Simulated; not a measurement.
**Which way does GaN + YP ⇌ GaP + YN run?**

Plane-wave DFT with scalar-relativistic PAW potentials, cutoff 420 eV, Γ-centred meshes chosen by cell and gap, Gaussian smearing with energies taken to zero width. Every cell was relaxed (cell and atoms) in a run of its own, within the symmetry of its start. Functional: PBEsol.

Total energies hold large constants for each element; a whole number of eV per atom of each element is taken off below, which cancels in a balanced reaction.

```csv
compound,lowest structure computed,structures tried,V (Å³/atom),gap on mesh (eV),"E (eV per formula unit, common shift removed)"
GaN,P6_3mc,2,11.37,1.88,-1.8471
YP,Fm-3m,3,21.99,0.00,-3.4853
GaP,F-43m,3,20.10,1.47,-1.0570
YN,Fm-3m,2,14.32,0.08,-4.2416
```

Q: Work out the reaction energy at 0 K.

A: ΔE = E(GaP) + E(YN) − E(GaN) − E(YP) = 0.034 eV, or 3.3 kJ per mole of reaction (8.5 meV/atom). The left side is lower: Ga takes N and Y takes P. Pauling's electronegativities (Y 1.22, Ga 1.81; N 3.04, P 2.19) would pair Y with N, the most ionic bond; the result goes the other way, so matching of sizes, lattice energies or covalent bonding outweigh it. The margin is under 15 meV/atom, within the error of the functional, so another functional could turn the sign. All four are computed as solids; where they are solids at ordinary conditions entropy changes little. A lower structure that wasn't tried would shift the value, and mixed crystals may lie lower than either side.

Timing: 4 timed runs behind this (PBEsol cell relaxation; inputs of 2 to 4 atoms) took 3.4 to 30 s of wall time each, on 1 to 4 threads of various AMD EPYC and Intel Xeon processors. Launch command of the longest: `dft run input.yaml --threads 4 --pin off --max-ram 8192MiB --backend cpu --events-out ev --progress --plain --runs-dir out`. The hosts were shared, and the program was a development build.
